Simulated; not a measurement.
**SnO2 with hydrogen replacing O: Gradients around a point defect**

Defect: hydrogen replacing O, cell charge +1, 36 atoms; a supercell of SnO2 (rutile type, P4_2/mnm) built from a refined structure from the COD, with all atoms left at the host's positions.

```cif
data_Sn12HO23
_symmetry_space_group_name_H-M 'Pmm2'
_symmetry_Int_Tables_number 25
_cell_length_a 6.7005
_cell_length_b 9.5595
_cell_length_c 6.7005
_cell_angle_alpha 90.000
_cell_angle_beta 90.000
_cell_angle_gamma 90.000
loop_
_atom_site_label
_atom_site_type_symbol
_atom_site_symmetry_multiplicity
_atom_site_Wyckoff_symbol
_atom_site_fract_x
_atom_site_fract_y
_atom_site_fract_z
Sn1 Sn 1 a 0.0000 0.0000 0.0000
Sn2 Sn 2 g 0.0000 0.3333 0.0000
Sn4 Sn 1 c 0.5000 0.0000 0.5000
Sn5 Sn 2 h 0.5000 0.3333 0.5000
Sn7 Sn 2 g 0.0000 0.1667 0.5000
Sn8 Sn 1 b 0.0000 0.5000 0.5000
Sn10 Sn 2 h 0.5000 0.1667 0.0000
Sn11 Sn 1 d 0.5000 0.5000 0.0000
H H 1 a 0.0000 0.0000 0.3071
O14 O 2 g 0.0000 0.3333 0.3071
O16 O 1 c 0.5000 0.0000 0.8071
O17 O 2 h 0.5000 0.3333 0.8071
O19 O 4 i 0.3071 0.1667 0.5000
O20 O 2 f 0.3071 0.5000 0.5000
O22 O 4 i 0.8071 0.1667 0.0000
O23 O 2 f 0.8071 0.5000 0.0000
O25 O 1 a 0.0000 0.0000 0.6929
O26 O 2 g 0.0000 0.3333 0.6929
O28 O 1 c 0.5000 0.0000 0.1929
O29 O 2 h 0.5000 0.3333 0.1929
```

One atom of each set is listed; the run and its k-mesh use a cell of 36 atoms with edges of 6.70, 6.70, 9.56 Å.

All values are calculated (DFT, PBE, plane waves and PAW, scalar-relativistic, 420 eV cutoff, Γ-centred 3×3×2 k-points, Fermi–Dirac smearing 0.01 eV, cell charge +1), not measured.

Conventions: |V_zz| ≥ |V_yy| ≥ |V_xx|, η = (V_xx − V_yy)/V_zz, C_Q = eQV_zz/h.

Moments used: Q(2H) = 2.858 mb; Q(17O) = -25.58 mb. A dash for C_Q marks nuclei without such a moment.

The last gradient column comes from a run on the pure host: its own cell of 6 atoms at the same lattice, PBE, 7×7×10 k-points, atoms as given. Small differences can come from the two k-meshes. The host run has forces up to 0.3 eV/Å, so its positions are off equilibrium and its gradients hang on them. Its pressure is 11 GPa.

(1) What gradients do the nuclei at and around the defect feel?

## Answers

(1) The run is not spin-polarised.

```json
{"site": "H", "atoms alike": "1", "distance (Å)": "0.00", "V_zz (10²¹ V/m²)": "-0.55", "η": "0.57", "C_Q (MHz)": "-0.038", "V_zz (η) in the pure host": "O -10.50 (0.10)"}
{"site": "Sn7", "atoms alike": "2", "distance (Å)": "2.05", "V_zz (10²¹ V/m²)": "10.85", "η": "0.19", "C_Q (MHz)": "–", "V_zz (η) in the pure host": "-5.62 (0.90)"}
{"site": "Sn1", "atoms alike": "1", "distance (Å)": "2.06", "V_zz (10²¹ V/m²)": "11.67", "η": "0.95", "C_Q (MHz)": "–", "V_zz (η) in the pure host": "-5.62 (0.90)"}
{"site": "O25", "atoms alike": "1", "distance (Å)": "2.59", "V_zz (10²¹ V/m²)": "-11.72", "η": "0.14", "C_Q (MHz)": "7.25", "V_zz (η) in the pure host": "-10.50 (0.10)"}
{"site": "O22", "atoms alike": "4", "distance (Å)": "2.91", "V_zz (10²¹ V/m²)": "-10.41", "η": "0.24", "C_Q (MHz)": "6.44", "V_zz (η) in the pure host": "-10.50 (0.10)"}
{"site": "O19", "atoms alike": "4", "distance (Å)": "2.91", "V_zz (10²¹ V/m²)": "-10.89", "η": "0.32", "C_Q (MHz)": "6.74", "V_zz (η) in the pure host": "-10.50 (0.10)"}
{"site": "O17", "atoms alike": "2", "distance (Å)": "5.71", "V_zz (10²¹ V/m²)": "-10.62", "η": "0.12", "C_Q (MHz)": "6.57", "V_zz (η) in the pure host": "-10.50 (0.10)"}
{"site": "Sn11", "atoms alike": "1", "distance (Å)": "6.19", "V_zz (10²¹ V/m²)": "5.58", "η": "0.93", "C_Q (MHz)": "–", "V_zz (η) in the pure host": "-5.62 (0.90)"}
```

The nearest sites are listed, then the nearest (where missing) and the farthest of each element: 8 of 20 sites, with |V_zz| up to 11.37 on the others.

Against the pure host, among the host's own atoms, the gradient tensor moves most on Sn1 at 2.06 Å, by 11.38 along its most changed direction (V_zz from -5.62 to 11.67, now along another axis); on Sn11, the farthest listed (6.19 Å), it moves by 0.48. On Sn7, Sn1 and Sn11 the largest value lies along another axis than in the host, so the two V_zz can't be compared directly.

The impurity has 3 Sn at 2.05–2.06 Å.

The defect repeats with the cell of 36 atoms, so it feels its images. O17 and Sn11 lie about as near to a second image as to the first, so V_zz and η there (zeros too) aren't those beside a lone defect. A uniform background compensates the cell's charge. Without spin–orbit coupling (the program notes it for Sn) the gradients can shift by some per cent, and by up to a factor of two, as the program warns. The cell keeps the host's lattice, and with the defect in it the PBE pressure is 11 GPa (in a charged cell this depends on the convention for the mean potential). The neighbours have not yet relaxed around the defect (largest force 1.5 eV/Å), and relaxing can change the values around it severalfold. Where η is near 1 the sign of V_zz means little.

Of two timed runs behind this (inputs of 6 to 36 atoms), the shorter took 20 s of wall time and the longer 80 s, on one thread of Arm Neoverse N1 or Intel Xeon Platinum 8488C (Sapphire Rapids). Launch command: `dft run input.yaml --threads 1 --pin off --max-ram 3072MiB --backend cpu --events-out ev --progress --plain --runs-dir out`. The machines were shared, and the program was a development build.
